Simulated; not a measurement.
TiSi:

```xyz
2
Lattice="3.7989 0.0000 0.0000 0.0000 1.8067 2.1395 0.0000 -1.8067 2.1395" Properties=species:S:1:pos:R:3 pbc="T T T"
Ti    0.0000    0.0000    0.1919
Si    1.8995    0.0000    2.3819
```

The cell comes from a database or a generator and needn't be the stable form of this composition.

Base run:

```yaml
Program: an electronic-structure code
Functional: LDA
Potentials_or_basis: built-in PAW
Cutoff: "420 eV (not typed: the program's choice for these potentials)"
k_mesh: 7 × 10 × 10
Occupations: fermi-dirac, width 0.05 eV
Spin: no spin polarisation
```

Its results: band gap on the k mesh none (metal or under the smearing width); pressure -8.0 GPa; largest force 0.033 eV/Å.

**Question.** The run is repeated on the same cell with these changes: functional from LDA to revPBE. What comes out?

**Answer.** Band gap on the k mesh none (metal or under the smearing width); pressure 2.0 GPa; largest force 0.048 eV/Å.

revPBE binds less tightly than LDA, so the same cell stands under more pressure.

Caveats: the PAW data sets come from PBE, with cores solved anew for the run's functional, which leaves a small shift of forces and pressure.

Wall-clock times with 2 atoms in the input: revPBE band structure, 4.9 s; LDA band structure, 5.1 s. They ran on 2 threads of Arm Neoverse V1. This isn't a like-for-like benchmark. The hosts were shared, and the program was a development build.
